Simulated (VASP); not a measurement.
InTe:

```
Te In
1.0
     0.00000    3.08000    3.08000
     3.08000    0.00000    3.08000
     3.08000    3.08000    0.00000
Te In
1 1
Direct
  0.50000 0.50000 0.50000
  0.00000 0.00000 0.00000
```

```yaml
Program: VASP 6.6.1
Task: relaxation of cell and atoms
Functional: revPBE
Potentials_or_basis: VASP PAW PBE potentials, release 64 (Te, In_d)
Cutoff: 600 eV
k_mesh: 8 × 8 × 8
Occupations: fermi-dirac, width 0.05 eV
Spin: no spin polarisation
```

At the start: pressure 4.2 GPa; volume 29.22 Å³/atom.

Problem. Where does the relaxation end?

Solution. Over 3 steps the energy falls by 34.1 meV/atom and the volume is 32.05 Å³/atom (+9.7 %); space group Fm-3m (No. 225, to 0.05 Å).

Step by step:
```
step  energy change (eV)  largest force (eV/Å)  pressure (GPa)  volume (Å³)
   1              0.0000                0.0000            4.20        58.44
   2             -0.0663                0.0000           -0.57        65.16
   3             -0.0681                0.0000            0.03        64.09
```

Final structure:
```
CELL_PARAMETERS angstrom
0.00000 3.17629 3.17629
3.17629 0.00000 3.17629
3.17629 3.17629 0.00000
ATOMIC_POSITIONS crystal
Te 0.50000 0.50000 0.50000
In 0.00000 0.00000 0.00000
```

Caveat: the PAW data sets were made with another functional, which shifts forces and pressure a little.

Time and hardware: the revPBE cell relaxation behind this (2 atoms in its input) needed 72 s on one MPI rank of Intel Xeon Platinum 8259CL (Skylake/Cascade Lake). The command was `mpirun -np 1 vasp_std > vasp.out`. The host was shared with other jobs, which can slow a run.
